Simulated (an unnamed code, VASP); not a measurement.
# BN in two plane-wave programs

Wanted: the spread between two codes on one cell, functional and k mesh. The cell is taken from a series of runs on this material, whose earlier steps may have relaxed, scaled, displaced or heated it; both programs get it as it stands.

Main program and level: unnamed code; plane waves, with VASP 6.6.1 beside it; PBEsol.

### Step 1. The structure

The structure is hexagonal, space group P6_3/mmc (No. 194). The conventional cell has a = 2.500 Å, b = 2.500 Å, c = 6.414 Å, α = 90.00°, β = 90.00°, γ = 120.00°. Nearest to N lie 3 B at 1.44 Å. Nearest to B lie 3 N at 1.44 Å. Farther neighbours and most contacts between anions are not listed.

### Step 2. The unnamed code: single point, PBEsol, pair 1

The unnamed code runs on its PAW soft_1 files.

With cell and atoms fixed, the geometry can't cause a difference; cores, projectors, grids and the points listed under the comparison can.

input.yaml

```yaml
crystal:
  lattice:
    - [2.4998792934, 0.0, 0.0]
    - [-1.2499396467, 2.1649589745, 0.0]
    - [0.0, 0.0, 6.4141752627]
  atoms:
    - { symbol: "N", position: [0.6666666667, 0.3333333333, 0.25] }
    - { symbol: "N", position: [0.3333333333, 0.6666666667, 0.75] }
    - { symbol: B, position: [0.6666666667, 0.3333333333, 0.75] }
    - { symbol: B, position: [0.3333333333, 0.6666666667, 0.25] }
kpoints:
  mp_grid: { grid: [10, 10, 4] }
  band_path:
    path:
      - [[0.0, 0.0, 0.0], [0.5, 0.0, 0.0], [0.33333333, 0.33333333, 0.0], [0.0, 0.0, 0.0], [0.0, 0.0, 0.5], [0.5, 0.0, 0.5], [0.33333333, 0.33333333, 0.5], [0.0, 0.0, 0.5]]
      - [[0.5, 0.0, 0.5], [0.5, 0.0, 0.0]]
      - [[0.33333333, 0.33333333, 0.0], [0.33333333, 0.33333333, 0.5]]
    npoints: 6
scf:
  occupations: { method: fixed }
  n_extra_bands: 8
hamiltonian:
  xc: pbesol
  pseudopotentials: { kind: paw, paw: { folder: soft_1 }, xc_functional: pbe }
output:
  optics:
    e_range: [0, 14]
    de: 0.025
    sigma: 0.1
    nscf_kmesh: { grid: [15, 15, 5] }
    kdotp_interpolation: "on"
    bands: { spectra_wanted_up_to: 14 }
  write_bands: true
```

Started as:

```console
$ dft run input.yaml --threads 4 --pin off --max-ram 8192MiB --backend cpu --events-out ev --progress --plain --runs-dir out
```

Numbers of over 12 decimals in the logs are rounded to 6 here.

Log:

```text
scf.n_extra_bands = 8 over 8 filled bands (N_el = 16.0): the run solves 16 bands
Engine: dft, x86_64-unknown-linux-gnu
Pseudopotentials: kind: paw
Pseudopotential: N, paw, valence charge 5, recommended cutoff 420 eV (normal), soft_1/N.paw
Pseudopotential: B, paw, valence charge 3, recommended cutoff 420 eV (normal), soft_1/B.paw
Functional definition: PBEsol
  exchange = pbesol_x
  correlation = pbesol_c
Crystal: 4 atoms, lattice volume = 34.714 Å³
Basis set: ecut = 420 eV, 663 PW (Γ)
Bands: 16, of which v1, the nominal top of the filled ones, is band 8 counted from 1 (7 counted from 0)
Symmetry: 24 space group operations
Space group: P63/mmc (ITA 194), of the structure as read, at distance tolerance 3.3e-5 Å
k-points: 42 of 400
Non-local potential: N, projectors of the file, l = 0: 2, l = 1: 2, l = 2: 1
Non-local potential: B, projectors of the file, l = 0: 2, l = 1: 2, l = 2: 1
PAW form: soft (Blöchl's): semilocal exchange-correlation on the pseudo side does not see the compensation charge
PAW frozen core: N, regenerated for the run's functional, and the local potential with it (the file was generated under x = pbe(κ = 0.804, μ = 0.219515), c = pbe(β = 0.066725))
PAW frozen core: B, regenerated for the run's functional, and the local potential with it (the file was generated under x = pbe(κ = 0.804, μ = 0.219515), c = pbe(β = 0.066725))
PAW one-centre angular grid: N, 110 points (default); XC on 64 Gauss nodes
PAW one-centre angular grid: B, 110 points (default); XC on 64 Gauss nodes
Initial density: superposition of atomic densities (chi_scale 0.1, normalization cell, long waves kept (reshape's long-wave potential 0.01 eV rms))
Initial wavefunctions: pseudopotential atomic-orbital guess
Functional: x = pbesol(κ = 0.804, μ = 0.123457), c = pbesol(β = 0.046)
SCF iter   1: F=—  HF=-1070.071196 eV  |F-HF|=—  |Δ(HF+E_count)|=         —  Δρ=1.44e-1  dr2=7.01e0  ethr=3.10e-3  ⟨swp⟩=4.7  Hψ=3052  notcnv=0  defer=170
preconditioner: auto → none  [insulator: Δε(μ)=5.601 eV  Ē_g=19.796 eV  n_scr=4 (ndim 8)  ℏωp=25.2 eV  f_vac=0.000  ε∞_Penn≈2.6]
SCF iter   2: F=—  HF=-1067.803119 eV  |F-HF|=—  |Δ(HF+E_count)|=    2.27e0  Δρ=6.83e-2  dr2=8.58e-1  ethr=3.10e-3  ⟨swp⟩=2.7  Hψ=1621  notcnv=0  defer=224
SCF iter   3: F=—  HF=-1067.572539 eV  |F-HF|=—  |Δ(HF+E_count)|=   2.31e-1  Δρ=2.27e-2  dr2=9.90e-2  ethr=3.10e-3  ⟨swp⟩=2.5  Hψ=1175  notcnv=0  defer=243
SCF iter   4: F=—  HF=-1067.556687 eV  |F-HF|=—  |Δ(HF+E_count)|=   1.59e-2  Δρ=8.70e-3  dr2=1.49e-2  ethr=6.19e-4  ⟨swp⟩=1.6  Hψ=777  notcnv=0  defer=244
SCF iter   5: F=—  HF=-1067.554607 eV  |F-HF|=—  |Δ(HF+E_count)|=   2.08e-3  Δρ=1.39e-3  dr2=3.63e-4  ethr=9.29e-5  ⟨swp⟩=3.0  Hψ=1043  notcnv=0  defer=252
SCF iter   6: F=—  HF=-1067.554612 eV  |F-HF|=—  |Δ(HF+E_count)|=   4.47e-6  Δρ=1.78e-4  dr2=6.64e-6  ethr=2.27e-6  ⟨swp⟩=2.0  Hψ=896  notcnv=0  defer=235
SCF iter   7: F=—  HF=-1067.554608 eV  |F-HF|=—  |Δ(HF+E_count)|=   3.77e-6  Δρ=7.48e-6  dr2=1.44e-8  ethr=4.15e-8  ⟨swp⟩=2.7  Hψ=942  notcnv=0  defer=90
SCF iter   8: F=—  HF=-1067.554608 eV  |F-HF|=—  |Δ(HF+E_count)|=   4.60e-7  Δρ=2.65e-7  dr2=1.62e-11  ethr=8.99e-11  ⟨swp⟩=2.8  Hψ=956  notcnv=0  defer=88
SCF iter   9: F=-1067.554608 eV  HF=-1067.554608 eV  |F-HF|=2.27e-13  |Δ(HF+E_count)|=  2.75e-11  Δρ=2.08e-8  dr2=8.94e-14  ethr=1.00e-12  ⟨swp⟩=8.1  Hψ=2745  notcnv=0
SCF 1 converged in 9 iterations: F = -1067.554608 eV  dr2 = 8.94e-14
  greatest PAW one-centre occupation: 0.798 electrons in one spin orbital (limit 2), on the N atom at site 1 (counted from 0), in its partial waves of l = 0
NSCF: frozen V_eff on 57 k-points
NSCF: frozen V_eff on 81 k-points
[...]
output.optics: what the bands over the 21 summed would add to eps1, eps2 and the energy-loss function is held between a lower and an upper bound (7 Lanczos steps). eps1, eps2 and their loss function (loss_summed_bands) are given on every row as the summed bands alone make them. Along an axis, on a row where the two bounds hold the loss function to about 1 % of the greater of itself and 0.5 % of |1/eps|, its cell (loss_completed) is given, with the completed eps1 and eps2 that it is formed of (a cell that is left empty reads nan in the table and null in the record). The two bounds hold it so along every axis on all 561 rows up to 14.000 eV. [rest of the remark cut]
SCF converged after 9 iterations
Free energy (F): -1067.554608 eV
Harris-Foulkes:  -1067.554608 eV  (|F-HF|=2.27e-13)
Internal energy: -1067.554608 eV  (E = F + TS)
E sigma→0 (E₀):  -1067.554608 eV
Fermi energy:    5.115846 eV
--- Per-component energies (eV) ---
  E_band       = -33.046306
  E_kinetic    = 362.327161
  E_local      = -624.342166  (includes V_loc(G=0)·N_el)
  E_nonlocal   = 86.728706
  E_hartree    = 207.975327
  E_xc         = -182.273460
  E_vxc        = -225.854826  (∫ρ·V_xc dr)
  E_paw        = -398.338103  (= ΣΔE_a)
  E_vpaw       = -47.857598  (= ΣTr[D̂ρ^β])
  E_aug_tail   = 0.001764  (compensation charges beyond the density's cutoff)
  E_ewald      = -519.719457
  E_core_change = 0.085619  (= ΣΔE_core)
  E_smearing   = -0.000000  (= −TS)
  E_closure    = 0.000000  (closes the sum)
  Σ components = -1067.554608   (vs F -1067.554608, Δ=0.00e0)
--- Band table (eV; the first three rows and the last of 42) ---
  k-point 0: bands = [... 4 lower, 3.7496, 3.7496, 3.8030, 3.8030, 10.3392, 15.6634, 16.5977, 16.5977, ... 4 higher]
  k-point 1: bands = [... 4 lower, 3.7574, 3.7574, 3.7946, 3.7946, 11.1283, 14.7989, 16.6212, 16.6212, ... 4 higher]
  k-point 2: bands = [... 4 lower, 3.7761, 3.7761, 3.7761, 3.7761, 12.9436, 12.9436, 16.6793, 16.6793, ... 4 higher]
  k-point 41: bands = [... 4 lower, -1.7630, -1.7630, 4.8533, 4.8533, 9.7849, 9.7849, 16.9548, 16.9548, ... 4 higher]
```

The job ended after 20 s (4 threads of Intel Xeon at 2.50GHz (Skylake/Cascade Lake), shared host; peak memory 0.63 GiB).

### Step 3. VASP: single point, PBEsol, pair 1

The same cell, functional and mesh now go to VASP, with its own data sets.

Lines of VASP's logs that name or quote its potential files are left out.

INCAR

```
SYSTEM = BN
PREC = Accurate
ENCUT = 520
EDIFF = 1E-06
NELM = 120
ISMEAR = 0
SIGMA = 0.01
LREAL = .FALSE.
ALGO = Normal
GGA = PS
NBANDS = 14
LORBIT = 11
LWAVE = .FALSE.
LCHARG = .FALSE.
ISIF = 2
LASPH = .TRUE.
GGA_COMPAT = .FALSE.
EFERMI = MIDGAP
```

POSCAR

```
BN
1.0
    2.4998792934      0.0000000000      0.0000000000
   -1.2499396467      2.1649589745      0.0000000000
    0.0000000000      0.0000000000      6.4141752627
N B
2 2
Direct
    0.6666666666      0.3333333332      0.2500000000
    0.3333333332      0.6666666666      0.7500000000
    0.6666666666      0.3333333332      0.7500000000
    0.3333333332      0.6666666666      0.2500000000
```

KPOINTS

```
Automatic mesh
0
Gamma
10 10 4
0 0 0
```

Potentials, in the order of the species: N and B (PBE family, release 64).

Started as:

```console
$ mpirun -np 1 vasp_std
```

Log:

```text
[banner, memory and clock lines left out]
running    1 mpi-ranks, on    1 nodes
 distrk:  each k-point on    1 cores,    1 groups
 distr:  one band on    1 cores,    1 groups

 POSCAR found type information on POSCAR N B
 POSCAR found :  2 types and       4 ions
|                                                                             |
|               ----> ADVICE to this user running VASP <----                  |
|                                                                             |
|     You enforced a specific xc type in the INCAR file but a different       |
|     [... a line on the potential file left out ...]
|     I HOPE YOU KNOW WHAT YOU ARE DOING!                                     |
|                                                                             |

 LDA part: xc-table for (Slater+PW92), standard interpolation
 POSCAR, INCAR and KPOINTS ok, starting setup
 FFT: planning ... GRIDC
 FFT: planning ... GRID_SOFT
 FFT: planning ... GRID
 WAVECAR not read
 entering main loop
       N       E                     dE             d eps       ncg     rms          rms(c)
DAV:   1     0.552839859278E+02    0.55284E+02   -0.82076E+03  1176   0.106E+03
DAV:   2    -0.363647529944E+02   -0.91649E+02   -0.82257E+02  1642   0.244E+02
DAV:   3    -0.399423436400E+02   -0.35776E+01   -0.35610E+01  1518   0.494E+01
DAV:   4    -0.399693705966E+02   -0.27027E-01   -0.27016E-01  1374   0.466E+00
DAV:   5    -0.399696683876E+02   -0.29779E-03   -0.29777E-03  1536   0.477E-01    0.111E+01
DAV:   6    -0.369276086732E+02    0.30421E+01   -0.58314E+00  1434   0.191E+01    0.507E+00
DAV:   7    -0.366372658127E+02    0.29034E+00   -0.50025E-01  1476   0.572E+00    0.308E+00
DAV:   8    -0.365563271204E+02    0.80939E-01   -0.22850E-01  1374   0.340E+00    0.416E-01
DAV:   9    -0.365526595812E+02    0.36675E-02   -0.13101E-02  1350   0.945E-01    0.174E-01
DAV:  10    -0.365531258008E+02   -0.46622E-03   -0.87663E-04  1332   0.240E-01    0.284E-02
DAV:  11    -0.365531828857E+02   -0.57085E-04   -0.65573E-05  1446   0.700E-02    0.197E-02
DAV:  12    -0.365531862563E+02   -0.33706E-05   -0.16424E-05  1296   0.317E-02    0.222E-03
DAV:  13    -0.365531863102E+02   -0.53836E-07   -0.50691E-07  1122   0.594E-03
   1 F= -.36553186E+02 E0= -.36553186E+02  d E =0.000000E+00
```

From OUTCAR (step 3):

```text
ion  position               nearest neighbor table
   1  0.667  0.333  0.250-   4 1.44   4 1.44   4 1.44
   2  0.333  0.667  0.750-   3 1.44   3 1.44   3 1.44
   3  0.667  0.333  0.750-   2 1.44   2 1.44   2 1.44
   4  0.333  0.667  0.250-   1 1.44   1 1.44   1 1.44

  LATTYP: Found a hexagonal cell.
 ALAT       =     2.4998792934
 C/A-ratio  =     2.5657939884

 Subroutine GETGRP returns: Found 24 space group operations
 (whereof 12 operations were pure point group operations)

The static configuration has the point symmetry D_3d.
 The point group associated with its full space group is D_6h.

 Found     42 irreducible k-points:

   k-points           NKPTS =     42   k-points in BZ     NKDIM =     42   number of bands    NBANDS=     14

   dimension x,y,z NGX =    20 NGY =   20 NGZ =   48
   dimension x,y,z NGXF=    40 NGYF=   40 NGZF=   96

   ENCUT  =  520.0 eV  38.22 Ry    6.18 a.u.   4.65  4.65 11.93*2*pi/ulx,y,z

   NELECT =      16.0000    total number of electrons

 k-points in reciprocal lattice and weights: Automatic mesh
   0.00000000  0.00000000  0.00000000       0.003
   0.10000000  0.00000000  0.00000000       0.015
   0.20000000  0.00000000  0.00000000       0.015
   0.30000000  0.00000000  0.00000000       0.015
   0.40000000  0.00000000  0.00000000       0.015
   0.50000000  0.00000000  0.00000000       0.007
   0.10000000  0.10000000  0.00000000       0.015
   0.20000000  0.10000000  0.00000000       0.030
   0.30000000  0.10000000  0.00000000       0.030
[...]
0.40000000  0.20000000  0.50000000       0.015
   0.30000000  0.30000000  0.50000000       0.015

 average (electrostatic) potential at core
       1 -64.5993       2 -64.5993       3 -28.7139       4 -28.7139

 E-fermi :   4.5897

 k-point     1 :       0.0000    0.0000    0.0000
  band No.  band energies     occupation
    ...
      4      -1.4241      2.00000
      5       1.1922      2.00000
      6       1.1922      2.00000
      7       1.2451      2.00000
      8       1.2451      2.00000
      9       7.7793      0.00000
     10      13.1058      0.00000
     11      14.0227      0.00000
     12      14.0227      0.00000
     13      14.1890      0.00000
    ...

 k-point     2 :       0.1000    0.0000    0.0000
  band No.  band energies     occupation
    ...
      4      -1.1840      2.00000
      5       0.3988      2.00000
      6       0.4491      2.00000
      7       0.8195      2.00000
      8       0.8802      2.00000
      9       8.1309      0.00000
     10      12.9228      0.00000
     11      13.7948      0.00000
     12      14.0883      0.00000
     13      14.8257      0.00000
    ...

 k-point     3 :       0.2000    0.0000    0.0000
  band No.  band energies     occupation
    ...
      4      -1.5007      2.00000
      5      -1.4286      2.00000
      6      -0.4868      2.00000
      7      -0.0155      2.00000
      8       0.0583      2.00000
      9       9.0169      0.00000
     10      12.1566      0.00000
     11      12.9038      0.00000
     12      13.2851      0.00000
     13      13.9971      0.00000
    ...

  Total        0.5941930      0.5941930      0.3885418     -0.0000000     -0.0000000     -0.0000000
  in kB       27.4238617     27.4238617     17.9324159     -0.0000000     -0.0000000     -0.0000000
  external PRESSURE =      24.2600464 kB  Pullay stress =       0.0000000 kB

  energy-cutoff  :      520.00
  volume of cell :       34.71
      direct lattice vectors                 reciprocal lattice vectors
     2.499879293  0.000000000  0.000000000     0.400019314  0.230951259  0.000000000
    -1.249939647  2.164958975  0.000000000     0.000000000  0.461902517  0.000000000
     0.000000000  0.000000000  6.414175263     0.000000000  0.000000000  0.155904689

 POSITION                                       TOTAL-FORCE (eV/Angst)
 -----------------------------------------------------------------------------------
      1.24994      0.72165      1.60354        -0.000000      0.000000     -0.000000
     -0.00000      1.44331      4.81063         0.000000     -0.000000      0.000000
      1.24994      0.72165      4.81063        -0.000000      0.000000     -0.000000
     -0.00000      1.44331      1.60354         0.000000     -0.000000      0.000000
 -----------------------------------------------------------------------------------
    total drift:                                0.000000      0.000000      0.000000

  FREE ENERGIE OF THE ION-ELECTRON SYSTEM (eV)
  ---------------------------------------------------
  free  energy   TOTEN  =       -36.5531863102 eV

  energy  without entropy=      -36.5531863102  energy(sigma->0) =      -36.55318631

 total charge
# of ion       s       p       d       tot
------------------------------------------
    1        1.221   2.793   0.000   4.014
    2        1.221   2.793   0.000   4.014
    3        0.745   1.432   0.000   2.177
    4        0.745   1.432   0.000   2.177
--------------------------------------------------
tot          3.932   8.450   0.000  12.382

[... 3 further parts left out ...]
```

The run ends at a pressure of 2.43 GPa.

### Step 4. Side by side

Known differences besides the potentials themselves: fixed occupations in the unnamed code, narrow Gaussian smearing in VASP; the cutoff is 420 eV in the unnamed code and 520 eV in VASP; the unnamed code makes its cores anew for this functional, VASP keeps those of its PBE data sets. Total energies have different zeros and are not compared.

The two programs side by side:

| quantity | unnamed code | VASP | difference |
| --- | --- | --- | --- |
| gap on the k mesh (eV) | 4.069 | 4.061 | +0.007 |

A gap on the mesh is an upper bound, since the band edges may lie between its points.

(Part 1 of 2 ends here.)

[Lines on the potential files, build, host, timing and source positions are cut from VASP's logs without a mark.]

[Logs are printed without paths, hosts, clocks, repeated set-up lines and the standing remarks that a program may print on its own settings, such as how far it seeks lower states.]

[Hosts, paths, dates, database ids (printed as entryN), source tags and the programs' standing remarks are cut or masked in the printed files.]

[VASP runs that did not converge can be left out without a line of their own.]
